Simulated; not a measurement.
The system is TiS.

```
Ti S
1.0
     3.26717    0.00000    0.00000
    -1.63359    2.82945    0.00000
     0.00000    0.00000    3.21706
Ti S
1 1
Direct
  0.66667 0.33333 0.00000
  0.00000 0.00000 0.50000
```

The cell comes from a database or a generator and needn't be the stable form of this composition.

Program: an electronic-structure code. Alike in all runs: task single point; potentials or basis all-electron LAPW, scalar-relativistic; no spin polarisation; cell as given.

Problem. Order these runs on this cell by their pressure, lowest first.
A. level PBEsol; k mesh 9 × 9 × 8; cutoff (eV) 244; smearing gaussian 0.02 eV; basis error allowed 0.001 eV/atom; mesh quality not flagged
B. level LDA; k mesh 9 × 9 × 8; cutoff (eV) 244; smearing gaussian 0.1 eV; basis error allowed 0.001 eV/atom; mesh quality not flagged
C. level PBE; k mesh 6 × 6 × 6; cutoff (eV) 225; smearing fermi-dirac 0.04 eV; basis error allowed 0.002 eV/atom; mesh quality coarse

Solution. B (-9.1 GPa), A (-5.5 GPa), C (0.2 GPa).

Caveats: some runs use coarse meshes; the k mesh is thin for a metal, which can move the energy by tens of meV per atom (some runs).

Wall time of the runs with 2 atoms in the input: PBE single point, 5.9 s; LDA single point, 14 s; PBEsol single point, 14 s. They ran on one thread of Arm Neoverse V1. This isn't a like-for-like benchmark. The hosts were shared, so the times are rough. The program was a development build.
